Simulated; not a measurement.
## Run times of several calculations on NaTaGeO5

Cell: 16 atoms, space group C2/c, a = 5.703 Å, b = 5.703 Å, c = 7.518 Å, α = 105.28°, β = 105.28°, γ = 104.05°.

All runs are DFT with the program on 1 thread of Intel Xeon 6975P-C (Granite Rapids) (x86_64; 16 cores open to the job, memory cap 3.0 GiB, no GPU), a shared host.

Question: Rank the runs by wall time, shortest first.
A. single point, PBE with spin–orbit coupling, 420 eV, 5×5×4 k-points, smearing 0.02 eV
B. single point, PBE, 420 eV, 5×5×4 k-points, smearing 0.02 eV
C. single point, r2SCAN, 500 eV, 5×5×4 k-points, smearing 0.02 eV

Answer: B (28 s, 0.82 GiB), C (54 s, 1.3 GiB), A (3.7 min, 2.1 GiB).
